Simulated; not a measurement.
The system is InAs.

```
In As
1.0
     4.31140    0.00000    0.00000
    -2.15570    3.73378    0.00000
     0.00000    0.00000    7.08879
In As
2 2
Direct
  0.33333 0.66667 0.00059
  0.66667 0.33333 0.50059
  0.33333 0.66667 0.37491
  0.66667 0.33333 0.87491
```

Measurements of this composition are mostly on another form, of space group No. 216.

Base run:

- Program: an electronic-structure code
- Functional: PBEsol
- Potentials or basis: all-electron PAW datasets made for the crystal
- Cutoff: 240 eV (chosen from the basis error)
- k mesh: 7 × 7 × 4
- Occupations: fermi-dirac, width 0.05 eV
- Spin: no spin polarisation

Its results: pressure -0.6 GPa.

Q: The run is repeated on the same cell with these changes: potentials or basis from all-electron PAW datasets made for the crystal to all-electron LAPW, non-relativistic; cutoff from 240 eV (chosen from the basis error) to 253 eV (chosen from the basis error). What comes out?

A: Pressure 0.3 GPa.

Caveats: relativity is left out, which matters for the heavier elements (some runs).

The runs don't all hold the same shells in valence.

Run times: of two timed runs behind this (PBEsol band structure; inputs of 4 atoms), the shorter took 56 s of wall time and the longer 68 s, on 2 threads of Intel Xeon at 2.5 GHz (Skylake/Cascade Lake). The hosts were shared with other jobs. The program was a development build.
